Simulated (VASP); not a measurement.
# ScF3 in VASP: one cell, several levels of theory

Aim: gap, levels, forces and stress of the published phase of ScF3, under +0.7 % strain along x alone at fixed geometry. Runs: PBE, r2SCAN. The results are then set beside those of the unnamed code for the same cell.

The runs shown are made with VASP 6.6.1. PAW datasets, plane waves. No spin polarisation and no zero-point or thermal motion.

### 1 The system as given

The cell comes from an earlier relaxation with r2SCAN in another program, then strained, with the atoms relaxed again.

The symmetry is P4/mmm (No. 123, tetragonal); conventional cell a = 4.030 Å, c = 4.058 Å, 16.48 Å³ an atom. Near Sc stand 6 F at 2.01–2.03 Å; near F stand 2 Sc at 2.03 Å; near F stand 2 Sc at 2.01 Å.

The structure in full:

```cif
data_structure
_symmetry_space_group_name_H-M 'P 1'
_symmetry_Int_Tables_number 1
_cell_length_a 4.0584
_cell_length_b 4.0298
_cell_length_c 4.0298
_cell_angle_alpha 90.000
_cell_angle_beta 90.000
_cell_angle_gamma 90.000
_cell_volume 65.90
loop_
_atom_site_label
_atom_site_type_symbol
_atom_site_fract_x
_atom_site_fract_y
_atom_site_fract_z
_atom_site_occupancy
Sc1 Sc 0.00000 0.00000 0.00000 1
F1 F 0.50000 0.00000 0.00000 1
F2 F 0.00000 0.50000 0.00000 1
F3 F 0.00000 0.00000 0.50000 1
```

### 2 PBE at this geometry

File INCAR:

```
ENCUT = 520.000000
SIGMA = 0.020000
EDIFF = 1.00e-07
GGA = PE
PREC = Accurate
IBRION = -1
ISIF = 2
ISMEAR = -1
NBANDS = 24
NELM = 120
NSW = 0
LASPH = .TRUE.
LCHARG = .FALSE.
LWAVE = .FALSE.
LREAL = .FALSE.
```

File KPOINTS:

```
KPOINTS created by Atomic Simulation Environment
0
Gamma
6 6 6
0 0 0
```

File KPOINTS_OPT:

```
special points
4
Reciprocal
0.0000000000 0.0000000000 0.0000000000 1
0.0000000000 0.5000000000 0.0000000000 1
0.5000000000 0.5000000000 0.0000000000 1
0.5000000000 0.5000000000 0.5000000000 1
```

File POSCAR:

```
Sc F
 1.0000000000000000
     4.0583672708999998    0.0000000000000000    0.0000000000000000
     0.0000000000000000    4.0297560033000002    0.0000000000000000
     0.0000000000000000    0.0000000000000000    4.0297560033000002
 Sc  F
   1   3
Cartesian
  0.0000000000000000  0.0000000000000000  0.0000000000000000
  2.0291836354499999  0.0000000000000000  0.0000000000000000
  0.0000000000000000  2.0148780016500001  0.0000000000000000
  0.0000000000000000  0.0000000000000000  2.0148780016500001
```

Potentials: the recommended PBE PAW datasets, 32 valence electrons in the neutral cell.

Command:

```console
$ mpirun -np 1 vasp_std
```

Standard output, without the iteration lines:

```text
POSCAR found type information on POSCAR ScF
 POSCAR found :  2 types and       4 ions
 LDA part: xc-table for (Slater+PW92), standard interpolation
 POSCAR, INCAR and KPOINTS ok, starting setup
 FFT: planning ... GRIDC
 FFT: planning ... GRID_SOFT
 FFT: planning ... GRID
 WAVECAR not read
 entering main loop
 Start KPOINTS_OPT (optional k-point list driver)
k-point batch [1-4\4]
```

OSZICAR:

```text
N       E                     dE             d eps       ncg     rms          rms(c)
DAV:   1     0.397512569184E+03    0.39751E+03   -0.15364E+04  1920   0.136E+03
DAV:   2     0.146119613198E+01   -0.39605E+03   -0.37603E+03  2504   0.422E+02
DAV:   3    -0.313743986577E+02   -0.32836E+02   -0.32474E+02  2600   0.145E+02
DAV:   4    -0.322405145529E+02   -0.86612E+00   -0.86566E+00  2200   0.234E+01
DAV:   5    -0.322704803214E+02   -0.29966E-01   -0.29965E-01  2704   0.451E+00    0.160E+01
DAV:   6    -0.276132828903E+02    0.46572E+01   -0.13128E+01  2848   0.469E+01    0.682E+00
DAV:   7    -0.275647645407E+02    0.48518E-01   -0.86825E-01  2392   0.698E+00    0.397E+00
DAV:   8    -0.275438546149E+02    0.20910E-01   -0.28055E-01  2776   0.522E+00    0.820E-01
DAV:   9    -0.275521223036E+02   -0.82677E-02   -0.22699E-01  2728   0.340E+00    0.118E+00
DAV:  10    -0.275347836504E+02    0.17339E-01   -0.72444E-02  2648   0.254E+00    0.168E-01
DAV:  11    -0.275349370196E+02   -0.15337E-03   -0.21455E-03  2584   0.755E-01    0.105E-01
DAV:  12    -0.275348016957E+02    0.13532E-03   -0.18160E-04  2368   0.264E-01    0.963E-03
DAV:  13    -0.275348045655E+02   -0.28698E-05   -0.32021E-05  2688   0.519E-02    0.118E-02
DAV:  14    -0.275348034350E+02    0.11305E-05   -0.72542E-06  2616   0.222E-02    0.924E-04
DAV:  15    -0.275348037924E+02   -0.35741E-06   -0.89604E-08  1552   0.340E-03    0.100E-03
DAV:  16    -0.275348037769E+02    0.15511E-07   -0.59081E-08  1488   0.556E-03
   1 F= -.27534804E+02 E0= -.27534804E+02  d E =-.209272E-12
       N       E                     dE             ncg
DAV:   1     0.183068020228E+04   -0.36460E+04      192
DAV:   2     0.385267959868E+03   -0.14454E+04      232
DAV:   3     0.250261848430E+03   -0.13501E+03      224
DAV:   4     0.245821192247E+03   -0.44407E+01      224
DAV:   5     0.245618185327E+03   -0.20301E+00      272
DAV:   6     0.245616794381E+03   -0.13909E-02      240
DAV:   7     0.245616717559E+03   -0.76822E-04      272
DAV:   8     0.245616712396E+03   -0.51636E-05      168
DAV:   9     0.245616712009E+03   -0.38666E-06      160
DAV:  10     0.245616711982E+03   -0.26514E-07      168
```

The lines after F= are the extra pass for the points of KPOINTS_OPT, at fixed density; their E is not a total energy.

OUTCAR, selected sections:

```text
k-points           NKPTS =     40   k-points in BZ     NKDIM =     40   number of bands    NBANDS=     24

   NELECT =      32.0000    total number of electrons

   dimension x,y,z NGX =    30 NGY =   30 NGZ =   30
   dimension x,y,z NGXF=    60 NGYF=   60 NGZF=   60

  energy-cutoff  :      520.00
  volume of cell :       65.90
      direct lattice vectors                 reciprocal lattice vectors
     4.058367271  0.000000000  0.000000000     0.246404510  0.000000000  0.000000000
     0.000000000  4.029756003  0.000000000     0.000000000  0.248153982  0.000000000
     0.000000000  0.000000000  4.029756003     0.000000000  0.000000000  0.248153982

 k-points in reciprocal lattice and weights: KPOINTS created by Atomic Simulation Env
   0.00000000  0.00000000  0.00000000       0.005
   0.16666667  0.00000000  0.00000000       0.009
   0.33333333  0.00000000  0.00000000       0.009
   0.50000000  0.00000000  0.00000000       0.005
   0.00000000  0.16666667  0.00000000       0.019
   0.16666667  0.16666667  0.00000000       0.037
   0.33333333  0.16666667  0.00000000       0.037
   0.50000000  0.16666667  0.00000000       0.019
[... 32 more k-points ...]

 E-fermi :  -3.0473

 k-point     1 :       0.0000    0.0000    0.0000
  band No.  band energies     occupation
      1     -49.6705      2.00000
      2     -28.3257      2.00000
      3     -28.3257      2.00000
      4     -28.3106      2.00000
      5     -23.6229      2.00000
      6     -23.3879      2.00000
      7     -23.3057      2.00000
      8      -5.3023      2.00000
      9      -5.3023      2.00000
     10      -5.2935      2.00000
     11      -4.1736      2.00000
     12      -4.1506      2.00000
     13      -4.1506      2.00000
     14      -4.1045      2.00000
     15      -4.0748      2.00000
     16      -4.0748      2.00000
     17       2.6250      0.00000
     18       2.6277      0.00000
     19       2.6277      0.00000
     20       4.1513      0.00000
     21       4.2048      0.00000
     22       4.2659      0.00000
     23      12.5171      0.00000
     24      12.5534      0.00000

 k-point     2 :       0.1667    0.0000    0.0000
  band No.  band energies     occupation
      1     -49.6695      2.00000
      2     -28.4087      2.00000
      3     -28.3248      2.00000
      4     -28.3248      2.00000
      5     -23.5897      2.00000
      6     -23.3870      2.00000
      7     -23.1441      2.00000
      8      -5.5459      2.00000
      9      -5.2716      2.00000
     10      -5.2716      2.00000
     11      -4.3787      2.00000
     12      -4.2082      2.00000
     13      -4.2082      2.00000
     14      -4.2013      2.00000
     15      -4.1385      2.00000
     16      -4.1385      2.00000
     17       2.6336      0.00000
     18       2.8329      0.00000
     19       2.8329      0.00000
     20       4.2110      0.00000
     21       4.5029      0.00000
     22       4.7236      0.00000
     23      10.9030      0.00000
     24      12.8148      0.00000

 k-point     3 :       0.3333    0.0000    0.0000
  band No.  band energies     occupation
      1     -49.6676      2.00000
      2     -28.5887      2.00000
      3     -28.3231      2.00000
      4     -28.3231      2.00000
      5     -23.5648      2.00000
      6     -23.3845      2.00000
      7     -22.7876      2.00000
      8      -6.1714      2.00000
      9      -5.1866      2.00000
     10      -5.1866      2.00000
     11      -4.6994      2.00000
     12      -4.4621      2.00000
     13      -4.4621      2.00000
     14      -4.2561      2.00000
     15      -4.1383      2.00000
     16      -4.1383      2.00000
     17       2.6507      0.00000
     18       3.2402      0.00000
     19       3.2402      0.00000
     20       4.2230      0.00000
     21       5.0869      0.00000
     22       5.8566      0.00000
     23       9.0884      0.00000
     24      13.4150      0.00000

 k-point     4 :       0.5000    0.0000    0.0000
  band No.  band energies     occupation
      1     -49.6666      2.00000
      2     -28.6719      2.00000
      3     -28.3222      2.00000
      4     -28.3222      2.00000
      5     -23.5582      2.00000
      6     -23.3834      2.00000
      7     -22.6057      2.00000
      8      -6.5060      2.00000
      9      -5.1184      2.00000
     10      -5.1184      2.00000
     11      -4.8007      2.00000
     12      -4.6112      2.00000
     13      -4.6112      2.00000
     14      -4.2831      2.00000
     15      -4.1365      2.00000
     16      -4.1365      2.00000
     17       2.6593      0.00000
     18       3.4437      0.00000
     19       3.4437      0.00000
     20       4.2288      0.00000
     21       5.4240      0.00000
     22       6.7447      0.00000
     23       7.9439      0.00000
     24      13.7715      0.00000

 k-point     5 :       0.0000    0.1667    0.0000
  band No.  band energies     occupation
      1     -49.6694      2.00000
      2     -28.4347      2.00000
      3     -28.3247      2.00000
      4     -28.3096      2.00000
      5     -23.5586      2.00000
      6     -23.3235      2.00000
      7     -23.2203      2.00000
      8      -5.5915      2.00000
      9      -5.2705      2.00000
     10      -5.2611      2.00000
     11      -4.3664      2.00000
     12      -4.2817      2.00000
     13      -4.2789      2.00000
     14      -4.1473      2.00000
     15      -4.1232      2.00000
     16      -4.0726      2.00000
     17       2.6369      0.00000
     18       2.8390      0.00000
     19       2.8418      0.00000
     20       4.1753      0.00000
     21       4.4823      0.00000
     22       4.7935      0.00000
     23      10.9723      0.00000
     24      12.7915      0.00000

 k-point     6 :       0.1667    0.1667    0.0000
  band No.  band energies     occupation
      1     -49.6684      2.00000
      2     -28.4338      2.00000
      3     -28.4076      2.00000
      4     -28.3239      2.00000
      5     -23.5224      2.00000
      6     -23.2518      2.00000
      7     -23.1323      2.00000
      8      -5.5819      2.00000
      9      -5.5174      2.00000
     10      -5.2408      2.00000
     11      -4.6437      2.00000
     12      -4.3162      2.00000
     13      -4.2843      2.00000
     14      -4.2831      2.00000
     15      -4.1862      2.00000
     16      -4.0403      2.00000
     17       2.8360      0.00000
     18       2.8528      0.00000
     19       3.0273      0.00000
     20       4.3959      0.00000
     21       4.8524      0.00000
     22       5.0103      0.00000
     23      11.0058      0.00000
     24      11.3437      0.00000

 k-point     7 :       0.3333    0.1667    0.0000
  band No.  band energies     occupation
      1     -49.6664      2.00000
      2     -28.5875      2.00000
      3     -28.4319      2.00000
      4     -28.3221      2.00000
      5     -23.4996      2.00000
      6     -23.2375      2.00000
      7     -22.7861      2.00000
      8      -6.1650      2.00000
      9      -5.5236      2.00000
     10      -5.1583      2.00000
     11      -5.0419      2.00000
     12      -4.4769      2.00000
     13      -4.4608      2.00000
     14      -4.2967      2.00000
     15      -4.2587      2.00000
     16      -3.9926      2.00000
     17       2.8633      0.00000
     18       3.2486      0.00000
     19       3.4062      0.00000
     20       4.4927      0.00000
     21       5.4265      0.00000
     22       6.0560      0.00000
     23       9.3024      0.00000
     24      11.8327      0.00000

 k-point     8 :       0.5000    0.1667    0.0000
  band No.  band energies     occupation
      1     -49.6655      2.00000
      2     -28.6707      2.00000
      3     -28.4309      2.00000
      4     -28.3212      2.00000
      5     -23.4941      2.00000
      6     -23.2352      2.00000
      7     -22.6045      2.00000
      8      -6.5031      2.00000
      9      -5.4800      2.00000
     10      -5.2055      2.00000
     11      -5.0913      2.00000
     12      -4.6060      2.00000
     13      -4.5443      2.00000
     14      -4.2931      2.00000
     15      -4.2585      2.00000
     16      -3.9890      2.00000
     17       2.8717      0.00000
     18       3.4518      0.00000
     19       3.5992      0.00000
     20       4.5126      0.00000
     21       5.7308      0.00000
     22       6.9704      0.00000
     23       8.1440      0.00000
     24      12.3970      0.00000

[... the tables of k-points 9 to 40 left out ...]

  Total        0.4300201      1.1077446      1.1077446      0.0000000      0.0000000     -0.0000000
  in kB       10.4541933     26.9303103     26.9303103      0.0000000      0.0000000     -0.0000000
  external PRESSURE =      21.4382713 kB  Pullay stress =       0.0000000 kB

 POSITION                                       TOTAL-FORCE (eV/Angst)
 -----------------------------------------------------------------------------------
      0.00000      0.00000      0.00000         0.000000      0.000000      0.000000
      2.02918      0.00000      0.00000         0.000000      0.000000      0.000000
      0.00000      2.01488      0.00000         0.000000      0.000000      0.000000
      0.00000      0.00000      2.01488         0.000000      0.000000      0.000000
 -----------------------------------------------------------------------------------
    total drift:                                0.000000      0.000000      0.000000

  FREE ENERGIE OF THE ION-ELECTRON SYSTEM (eV)
  ---------------------------------------------------
  free  energy   TOTEN  =       -27.5348037769 eV

  energy  without entropy=      -27.5348037769  energy(sigma->0) =      -27.53480378
```

Hardware: 1 MPI rank of Intel Xeon Platinum 8488C, shared host.

The levels at the points of KPOINTS_OPT are read from vasprun.xml.

Levels at the named points, in eV from the top of band v (v: the last filled band by count, c: the next):

```csv
point,v−1,v,c,c+1
Γ,-0.50,-0.50,6.20,6.20
X,-0.55,-0.49,6.24,7.05
M,-0.94,0.00,7.05,7.08
R,0.00,0.00,7.71,7.71
```

The PBE gap is 6.20 eV and indirect (R to Γ), with 6.70 eV as the least direct one. The pressure is 2.14 GPa; the forces vanish within 0.01 eV/Å.

(Part 1 of 2 ends here.)

Wall times with 4 atoms in the input: PBE single point, 52 s; r2SCAN single point, 2.9 min. They ran on one MPI rank of Intel Xeon Platinum 8488C. Each time covers all that its run computed. The machines were shared with other jobs, which can slow a run.
